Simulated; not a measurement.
The system is TaF3.

```
CELL_PARAMETERS angstrom
3.90120 0.00000 0.00000
0.00000 3.90120 0.00000
0.00000 0.00000 3.90120
ATOMIC_POSITIONS crystal
Ta 0.00000 0.00000 0.00000
F 0.00000 0.00000 0.50000
F 0.00000 0.50000 0.00000
F 0.50000 0.00000 0.00000
```

- Program: an electronic-structure code
- Task: relaxation of cell and atoms
- Functional: PBEsol
- Dispersion: D4
- Potentials or basis: built-in PAW
- Cutoff: 420 eV (not typed: the program's choice for these potentials)
- k mesh: 7 × 7 × 7
- Occupations: fermi-dirac, width 0.05 eV
- Spin: no spin polarisation

At the start: volume 14.84 Å³/atom.

Question: How do energy, volume and symmetry change on relaxing?

Answer: It ends after 8 steps and the volume is 16.87 Å³/atom (+13.7 %); space group Pm-3m (No. 221, to 0.05 Å).

Step by step:
| step | energy change (eV) | largest force (eV/Å) | volume (Å³) |
| --- | --- | --- | --- |
| 1 | 0.0000 | 0.0000 | 59.37 |
| 2 | -0.3882 | 0.0000 | 65.88 |
| 3 | -0.3899 | 0.0000 | 66.56 |
| 4 | -0.3896 | 0.0000 | 66.66 |
| 5 | -0.4473 | 0.0000 | 66.66 |
| 6 | -0.4485 | 0.0000 | 67.37 |
| 7 | -0.4481 | 0.0000 | 67.48 |
| 8 | -0.4515 | 0.0000 | 67.48 |

Final structure:
```
Ta F
1.0
     4.07132    0.00000    0.00000
     0.00000    4.07132    0.00000
     0.00000    0.00000    4.07132
Ta F
1 3
Direct
  0.00000 0.00000 0.00000
  0.00000 0.00000 0.50000
  0.00000 0.50000 0.00000
  0.50000 0.00000 0.00000
```

Caveat: the plane-wave basis is chosen anew once the cell has moved, so the energies of steps on either side of that aren't comparable; the pressure holds a Pulay correction of +0.6 GPa for the finite cutoff; pairwise dispersion overbinds metals, which lowers pressure and volume; the PAW data sets come from PBE, with cores solved anew for the run's functional, which leaves a small shift of forces and pressure.

Cost: the PBEsol+D4 cell relaxation behind this (4 atoms in its input) took 11 s on 2 threads of Arm Neoverse V1, with a peak memory of 0.33 GiB. The command was `dft run input.yaml --threads 2 --pin off --max-ram 5632MiB --backend cpu --events-out ev --progress --plain --runs-dir out`. The host was shared, so the time is rough. The program was a development build.
